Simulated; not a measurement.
# TiPd: the change of energy less free atoms and pressure with volume per atom

All results are calculated. Periodic Kohn-Sham DFT of a crystal at fixed atoms; pressure and stress are positive in compression; the energy is the free energy less that of spherical unpolarised free atoms; site moments are those in the method's own spheres, positive along +z.

Cell of the first row (space group Pm-3m, No. 221):
```
TiPd
1.0
      3.1370     0.0000     0.0000
      0.0000     3.1370     0.0000
      0.0000     0.0000     3.1370
Ti Pd
1 1
Direct
  0.50000 0.50000 0.50000
  0.00000 0.00000 0.00000
```

Settings of every row: method all-electron LAPW; functional PBE; relativity scalar; k mesh 13x13x13; filling fermi-dirac; smearing width 0.08 eV; basis error target 0.5 meV/atom; nucleus gaussian.

Atom start moment: 0 on all atoms.

```csv
row,volume per atom (Å³),energy less free atoms (eV/atom),pressure (GPa)
1,15.436,-5.686,6.236
2,15.757,-5.6949,2.7
3,16.079,-5.6971,-0.466
4,16.4,?,?
5,16.722,-5.6841,-5.825
```

Question: what energy less free atoms and pressure should row 4 give?

Worked fit of energy less free atoms. Take u = (V_r/V)^(2/3) − 1 with V_r = 15.918 Å³ an atom, which is twice the finite (Eulerian) strain; such expansions in the strain, on which the Birch-Murnaghan equation of state is built, carry the rest volume and the bulk modulus. The shown rows have u = 0.02071, 0.0068, -0.00669, -0.03232. Least squares give energy less free atoms = −5.69679 + 0.1639 × u + 17.224 × u² eV/atom; a straight line predicts inner rows, each left out in turn, worse (root mean square 0.0076 against 4.2e-05 eV/atom). All shown rows lie on it to the printed digit. Its lowest point lies at u = -0.0048, or V = 16.03 Å³ an atom, and the curvature there gives the bulk modulus at fixed shape and fractions, B = (4/9)(1 + u)² E″(u)/V = 152 GPa. The withheld row has u = -0.01969, so the fit gives −5.69679 + 0.1639 × (-0.01969) + 17.224 × (-0.01969)² = -5.6933 eV/atom.

The calculation gave -5.6933 eV/atom. The fit meets it to the printed digit.

Worked fit of pressure. Take u = (V_r/V)^(2/3) − 1 with V_r = 15.918 Å³ an atom, which is twice the finite (Eulerian) strain; such expansions in the strain, on which the Birch-Murnaghan equation of state is built, carry the rest volume and the bulk modulus. The shown rows have u = 0.02071, 0.0068, -0.00669, -0.03232. Least squares give pressure = 1.0739 + 235.219 × u + 673.93 × u² GPa; a straight line predicts inner rows, each left out in turn, worse (root mean square 0.3 against 0.0092 GPa). The rows lie off it by 0.002, -0.005, 0.004, -0.001 (root mean square 0.0034 GPa). The pressure vanishes at u = -0.0046, or V = 16.03 Å³ an atom, and there the bulk modulus at fixed shape and fractions is B = −V dP/dV = (2/3)(1 + u) dP/du = 152 GPa. The withheld row has u = -0.01969, so the fit gives 1.0739 + 235.219 × (-0.01969) + 673.93 × (-0.01969)² = -3.296 GPa.

The calculation gave -3.295 GPa. The fit lies 0.001 GPa (0.0083 % of the column's range) below it, one unit of the last digit.

Timing: 5 timed runs behind this (inputs of 2 atoms) took 25 to 35 s of wall time each (median 26 s), on one thread of Arm Neoverse V2. Launch command: `dft run input.yaml --threads 1 --pin off --max-ram 2048MiB --backend cpu --events-out ev --progress --plain --runs-dir out`. The hosts were shared, so the times are rough. The program was a development build.
